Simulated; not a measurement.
Sr3SnO:

```
CELL_PARAMETERS angstrom
5.12000 0.00000 0.00000
0.00000 5.12000 0.00000
0.00000 0.00000 5.12000
ATOMIC_POSITIONS crystal
Sn 0.00000 0.00000 0.00000
Sr 0.50000 0.50000 0.00000
Sr 0.50000 0.00000 0.50000
Sr 0.00000 0.50000 0.50000
O 0.50000 0.50000 0.50000
```

* Program: an electronic-structure code
* Task: relaxation of cell and atoms
* Functional: rPW86-PBE
* Dispersion: rVV10
* Potentials or basis: built-in PAW
* Cutoff: 420 eV (not typed: the program's choice for these potentials)
* k mesh: 5 × 5 × 5
* Occupations: fermi-dirac, width 0.05 eV
* Spin: no spin polarisation

At the start: volume 26.84 Å³/atom.

Question: How do energy, volume and symmetry change on relaxing?

Answer: It ends after 4 steps and the volume is 27.57 Å³/atom (+2.7 %); space group Pm-3m (No. 221, to 0.05 Å).

Step by step:
| step | energy change (eV) | largest force (eV/Å) | volume (Å³) |
| --- | --- | --- | --- |
| 1 | 0.0000 | 0.0000 | 134.22 |
| 2 | -0.0050 | 0.0000 | 140.05 |
| 3 | -0.0119 | 0.0000 | 137.85 |
| 4 | -0.0146 | 0.0000 | 137.85 |

Final structure:
```
CELL_PARAMETERS angstrom
5.16581 0.00000 0.00000
0.00000 5.16581 0.00000
0.00000 0.00000 5.16581
ATOMIC_POSITIONS crystal
Sn 0.00000 0.00000 0.00000
Sr 0.50000 0.50000 0.00000
Sr 0.50000 0.00000 0.50000
Sr 0.00000 0.50000 0.50000
O 0.50000 0.50000 0.50000
```

Caveat: the plane-wave basis is chosen anew once the cell has moved, so the energies of steps on either side of that aren't comparable; the PAW data sets come from PBE, with cores solved anew for the run's functional, which leaves a small shift of forces and pressure.

Timing: the run behind this (5 atoms in its input) needed 9.3 s (wall time) on 2 threads of Arm Neoverse V1, with a peak memory of 0.46 GiB. The command was `dft run input.yaml --threads 2 --pin off --max-ram 5120MiB --backend cpu --events-out ev --progress --plain --runs-dir out`. The host was shared, and the program was a development build.
